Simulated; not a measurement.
## TiNiO3: input and output

The input, for the program (plane waves, PAW):

```yaml
crystal:
  lattice:
    - [2.540067, 4.399518, 0.0]
    - [-2.540067, 4.399518, 0.0]
    - [0.0, -2.933012, 4.641354]
  atoms:
    - { symbol: Ni, position: [0.3506, 0.3506, 0.0518] }
    - { symbol: Ni, position: [0.6494, 0.6494, 0.9482] }
    - { symbol: Ti, position: [0.1445, 0.1445, 0.4335] }
    - { symbol: Ti, position: [0.8555, 0.8555, 0.5665] }
    - { symbol: O, position: [0.5606, 0.9482, 0.7365] }
    - { symbol: O, position: [0.2277, 0.5606, 0.7365] }
    - { symbol: O, position: [0.9482, 0.2277, 0.7365] }
    - { symbol: O, position: [0.4394, 0.0518, 0.2635] }
    - { symbol: O, position: [0.7723, 0.4394, 0.2635] }
    - { symbol: O, position: [0.0518, 0.7723, 0.2635] }
  symmetry: { tolerance: 0.0003 }
kpoints:
  mp_grid: { grid: [6, 6, 6], shift: [0, 0, 0] }
  band_path:
    path:
      - [0.4664455, -0.26677725, -0.23322275]
      - [0.0, -0.5, 0.0]
      - [0.0, 0.0, 0.0]
      - [0.36661137, -0.36661137, 0.0]
    npoints: 17
magnetization:
  spin_polarized: false
scf:
  occupations: { method: fermi_dirac }
  lower_state_search: "off"
  max_iter: 200
hamiltonian:
  pseudopotentials: { kind: paw }
  xc: pbe
basis:
  ecutwfc: 420
  fft_grid_basis: typed
output:
  forces: true
  stress: true
  eigenvalues: true
  bader: true
  populations: true
  elf: true
  write_potential: true
  volumetric_format: npy
  dos:
    e_range: [-12, 8]
    de: 0.05
    projected: { site_lists: { Ni: [Ni], O: [O], Ti: [Ti] } }
checkpoint:
  read: saved_state
```

The run starts from an earlier solution of this cell. 

Parts of the output:

```
SCF iter   1: F=—  Δρ=1.10e-3  dr2=6.28e-4
SCF iter   2: F=—  Δρ=2.99e-4  dr2=5.19e-5
SCF iter   3: F=—  Δρ=2.41e-4  dr2=3.12e-5
SCF iter   4: F=—  Δρ=1.05e-4  dr2=9.56e-6
SCF iter   5: F=—  Δρ=9.81e-5  dr2=6.85e-6
SCF iter   6: F=—  Δρ=3.33e-5  dr2=1.07e-6
SCF iter   7: F=—  Δρ=1.29e-5  dr2=1.18e-7
SCF iter   8: F=-20087.9693 eV  Δρ=2.34e-6  dr2=1.99e-9
Free energy (F): -20087.9693 eV
Harris-Foulkes:  -20087.9693 eV  (|F-HF|=5.74e-9)
Internal energy: -20087.6214 eV  (E = F + TS)
E sigma→0 (E₀):  -20087.7953 eV
Entropy (-TS):   -0.3479 eV (-34.790 meV/atom)
Fermi energy:    10.9106 eV
--- Per-component energies (eV) ---
  E_band       = -1153.8677
  E_kinetic    = 2148.0339
  E_local      = -12261.3879  (includes V_loc(G=0)·N_el)
  E_nonlocal   = 1582.3009
  E_hartree    = 5005.4217
  E_xc         = -802.8220
  E_vxc        = -1021.6537  (∫ρ·V_xc dr)
  E_paw        = -6305.9242  (= ΣΔE_a)
  E_vpaw       = -1612.0176  (= ΣTr[D̂ρ^β])
  E_aug_tail   = 0.0158  (compensation charges beyond the density's cutoff)
  E_ewald      = -9453.2594
  E_smearing   = -0.3479  (= −TS)
--- Forces (eV/Å), atoms counted from 1 ---
  atom   1  Ni     0.0000     0.0000    -0.2827
  atom   2  Ni     0.0000     0.0000     0.2827
  atom   3  Ti     0.0000     0.0000     0.0227
  atom   4  Ti     0.0000     0.0000    -0.0227
  atom   5  O     -0.0038    -0.5784     0.6196
  atom   6  O      0.5028     0.2859     0.6196
  atom   7  O     -0.4990     0.2925     0.6196
  atom   8  O      0.0038     0.5784    -0.6196
  atom   9  O     -0.5028    -0.2859    -0.6196
  atom  10  O      0.4990    -0.2925    -0.6196
--- Stress (GPa, compression-positive) ---
       -2.0741       0.0000       0.0000
        0.0000      -2.0741       0.0000
        0.0000       0.0000      -2.7492
  P = ⅓ Tr σ = -2.2992 GPa (-22.992 kbar)
--- Löwdin populations: 10 sites ---
  site symbol       q [e]
     0     Ni     16.9354
     1     Ni     16.9354
     2     Ti     10.7400
     3     Ti     10.7400
     4      O      6.7162
     5      O      6.7162
     6      O      6.7162
     7      O      6.7162
     8      O      6.7162
     9      O      6.7162
  spilling = 0.0037 (of n_electrons = 96.0000)
--- Bader charges: 10 sites ---
  site symbol  charge [e]  shift [e]
     0     Ni      1.1573     0.0027
     1     Ni      1.1573     0.0027
     2     Ti      2.1713     0.0042
     3     Ti      2.1713     0.0042
     4      O     -1.1095     0.0023
     5      O     -1.1095     0.0023
     6      O     -1.1095     0.0023
     7      O     -1.1095     0.0023
     8      O     -1.1095     0.0023
     9      O     -1.1095     0.0023
```

Total energies depend on the potentials used, so only differences within one code and one set of settings carry meaning.

Origin: a database entry at a rescaled volume. Caveats: no spin polarisation, so a magnetic state may lie lower.

Run time: the run behind this (10 atoms in its input) took 71 s on one thread (processor not recorded). The program was a development build.
